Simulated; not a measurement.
**TiSi: the effect of functional**

Crystal: TiSi.

```
Ti Si
1.0
     3.72140    0.00000    0.00000
     0.00000    1.76982    2.09581
     0.00000   -1.76982    2.09581
Ti Si
1 1
Cartesian
  0.0000 0.0000 0.1879
  1.8607 0.0000 2.3333
```

The cell comes from a database or a generator and needn't be the stable form of this composition.

The cell isn't the ideal one: volume scaled by 0.94.

Alike in all runs:

* Program: an electronic-structure code
* Task: single point
* Potentials or basis: built-in PAW
* k mesh: 7 × 10 × 10
* Occupations: fermi-dirac, width 0.05 eV
* Spin: no spin polarisation

| functional | cutoff | pressure (GPa) | largest force (eV/Å) |
| --- | --- | --- | --- |
| LDA | 420 eV (not typed: the program's choice for these potentials) | 0.6 | 0.05 |
| PBEsol | 420 eV (not typed: the program's choice for these potentials) | ? | ? |
| r2SCAN | 500 eV (not typed: the program's choice for these potentials) | 7.5 | 0.07 |

Question: What does the run with functional PBEsol give?

Answer: Pressure 4.6 GPa; largest force 0.06 eV/Å.

Caveats: the PAW data sets come from PBE, with cores solved anew for the run's functional, which leaves a small shift of forces and pressure.

Runs at the PBE level aren't shown here.

Wall-clock times with 2 atoms in the input: PBEsol single point, 5.3 s; LDA single point, 7.9 s; r2SCAN single point, 12 s. They ran on 2 threads of Intel Xeon at 2.5 GHz (Skylake/Cascade Lake). Each time covers all that its run computed. The hosts were shared, and the program was a development build.
